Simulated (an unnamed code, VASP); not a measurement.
TlCl: VASP beside the unnamed code

```xyz
2
Lattice="0.0000 3.2254 3.2254 3.2254 0.0000 3.2254 3.2254 3.2254 0.0000" Properties=species:S:1:pos:R:3 pbc="T T T"
Tl    0.0000    0.0000    0.0000
Cl    3.2254    3.2254    3.2254
```

Alike in both runs: task single point; functional PBE; k mesh 8 × 8 × 8; occupations gaussian, width 0.02 eV; no spin polarisation.

```csv
,VASP,unnamed code
version,VASP 6.6.1,unnamed code
potentials or method,"VASP PAW PBE potentials, release 64 (Tl_d, Cl)","scalar-relativistic, plane waves, PAW"
plane-wave cutoff (eV),520,420
valence electrons in the cell,20,20
```

|  | VASP | unnamed code | unnamed code less VASP |
| --- | --- | --- | --- |
| gap on the k mesh at the Fermi level (eV) | 2.44 | 2.44 | -0.008 |
| least direct gap on the mesh (eV) | 2.44 | 2.44 | -0.008 |
| pressure (GPa) | 0.7 | 0.7 | +0.07 |

Caveats: spin-orbit coupling is left out, which as a rule narrows the gap of such compounds by several tenths of an eV. A k mesh can miss the band edges.

Run times:

|  | VASP | unnamed code |
| --- | --- | --- |
| wall time | not given | 1.1 s |
| run on | 1 core | 1 thread |
| processor | Intel Xeon Platinum 8488C (Sapphire Rapids) | not recorded |
| launch command | `mpirun -np 1 vasp_std > vasp.out` | `dft run input.yaml --threads 1 --pin off --max-ram 1331MiB --backend cpu --events-out ev --progress --plain --runs-dir out` |

Each run was timed once on a shared host, so it is rough. A run may also have computed things that aren't shown. The unnamed code was a development build.
